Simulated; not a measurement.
# AlNi on a mismatched substrate

Method: DFT PBEsol, scalar-relativistic, plane waves, PAW. Run with 420 eV cutoff, 18×18×18 k-mesh, Gaussian smearing of 0.10 eV, no spin polarisation.

The relaxed crystal:

```
CELL_PARAMETERS angstrom
2.85860 0.00000 0.00000
0.00000 2.85860 0.00000
0.00000 0.00000 2.86941
ATOMIC_POSITIONS crystal
Al 0.00000 0.00000 0.00000
Ni 0.50000 0.50000 0.50000
```

The a-b plane is strained alike in both directions, as on a substrate, while c and the atoms relax within the symmetry that the strain leaves. Stress is positive in compression; energies are free energies at the smearing used, per atom. In a metal the modulus and the response of c depend on the k mesh and the smearing, and in simple metals such as Al they can be off by tens of per cent.

| strain (%) | c (Å) | σ in plane (GPa) | ΔE (meV/atom) |
| --- | --- | --- | --- |
| -3.0 | 2.9977 | 5.08 | 11.81 |
| -2.0 | 2.9503 | 3.55 | 5.41 |
| -1.0 | 2.9081 | 1.82 | 1.47 |
| +0.0 | 2.8694 | 0.09 | 0.00 |
| +1.0 | 2.8304 | -1.55 | 0.93 |
| +2.0 | 2.8003 | -3.65 | 4.71 |
| +3.0 | 2.7709 | -5.58 | 11.46 |

Q: Get the biaxial modulus twice, from the stresses and from the energies of the innermost pair.

A: From stress: M = −Δσ/Δε = (1.82 − (-1.55)) / 0.020 = 168 GPa. Two in-plane directions each store σε/2, so the energy density is Mε²: M = (mean ΔE)/(V ε²) = 1.20 meV / (11.724 Å³ × 0.010²) × 0.16022 GPa Å³/meV = 164 GPa. The two differ by 3 %: energies of a few meV carry noise.

Q: How well does Mε², with M from the stresses, predict the outermost points?

A: 11.1 meV predicted against 11.8 computed at -3.0 %; 11.1 meV predicted against 11.5 computed at +3.0 %. The departures hold terms beyond second order and the noise of the energies.

Q: How does c respond, and up to what thickness can a film with 1 % or 2 % misfit stay coherent on a thick substrate?

A: c answers with ε_c = −1.35 ε. In an isotropic solid that ratio is 2ν/(1 − ν), so ν = r/(2 + r) = 0.40. A film of thickness h stores Mε²h per area, 16.8 mJ/m² per nm at 1 %. The Matthews–Blakeslee balance for pure edge misfit dislocations, h = b/(8πf(1 + ν)) × (ln(h/b) + 1), with b taken as the in-plane vector a = 2.86 Å, solved by iteration, gives 2.6 nm at f = 1 % and 0.8 nm at 2 %. This is an isotropic estimate in which the moduli cancel; the real Burgers vector, glide system, anisotropy and slow kinetics can shift it by a factor of a few, mostly upward.

Cost: 7 runs of about 7.3 core-minutes in all, on Intel Xeon Platinum 8259CL (Skylake/Cascade Lake) (shared hosts).